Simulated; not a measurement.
NbRu under strains and displacements

Theory: DFT PBEsol, scalar-relativistic, plane waves, PAW.

Cutoff 420 eV; k points 16×16×10 on the computed 2-atom cell (Γ-centred); Gaussian smearing, width 0.10 eV; no spin polarisation.

Reference cell:

```
Nb Ru
1.0
     2.32893   -1.63712    0.00000
     2.32893    1.63712    0.00000
    -0.01449    0.00000    4.23709
Nb Ru
1 1
Direct
  0.00000 0.00000 0.00000
  0.50000 0.50000 0.50000
```

Each variant moves atoms of this cell by the vectors given, if any (Å), and then applies a symmetric strain (tensor components, Cartesian axes). The reference cell isn't relaxed at this level. Energies are per atom at zero smearing, counted from the lowest variant. Pressure is positive in compression.

1. strain (xx yy zz yz xz xy, %) 3.56 0.03 1.09 0.00 0.96 0.00
2. strain (xx yy zz yz xz xy, %) -2.38 -2.78 -1.08 0.00 -0.39 0.00
3. strain (xx yy zz yz xz xy, %) 2.15 8.14 2.14 0.00 -2.51 0.00

Q: Order the variants by energy, lowest first.

A: 2 (0.0 meV/atom), 1 (94.7 meV/atom), 3 (294.0 meV/atom).

Q: Order them by pressure, highest first.

A: 2 (4.33 GPa), 1 (-17.97 GPa), 3 (-28.40 GPa).

Time and hardware: 3 timed runs behind this (PBEsol single point; inputs of 2 atoms) needed 43 to 50 s of wall time each, on one thread (processor not recorded). Launch command: `dft run input.yaml --threads 1 --pin off --max-ram 1331MiB --backend cpu --events-out ev --progress --plain --runs-dir out`. The program was a development build.
